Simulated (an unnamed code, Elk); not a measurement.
## Do Elk and the unnamed code agree on InRh (Pm-3m)?

```
In Rh
1.0
     3.19600    0.00000    0.00000
     0.00000    3.19600    0.00000
     0.00000    0.00000    3.19600
In Rh
1 1
Direct
  0.50000 0.50000 0.50000
  0.00000 0.00000 0.00000
```

Cell and positions are as listed in the database, not relaxed. Both programs use PBEsol, scalar-relativistic bands, a 8×8×8 mesh for the density and a 16×16×16 mesh for the levels. Elk 11.2.3 with local patches: APW+lo, RKmax 7.5, extra and conduction local orbitals on the fine mesh. The unnamed code: LAPW with a basis error target of 1 meV/atom.

(1) How do the interband spectra along x compare, as means of ε₂ over windows of 3 eV (independent particles; Gaussian lines of σ = 0.15 eV in the unnamed code, Lorentzian lines of half width 0.14 eV in Elk)?

## Answers

(1) 

```csv
window (eV),Elk,unnamed code,unnamed code/Elk
3 to 6,7.98,7.92,0.99
6 to 9,7.11,7.35,1.03
9 to 12,2.52,2.47,0.98
12 to 15,1.95,1.96,1.00
15 to 18,1.20,1.19,0.99
```

Lorentzian tails move some weight between windows, most of all next to a gap or a strong peak.

Caveats: filled d bands lie too high at this level, so their transitions start too early; these sums move with the mesh, by several per cent and more for small sheets; Fermi surface not resolved by the mesh.

Wall-clock times with 2 atoms in the input: PBEsol band structure in the unnamed code, 70 s on one thread of Intel Xeon Platinum 8488C (Sapphire Rapids). The hosts were shared, and the unnamed code was a development build.
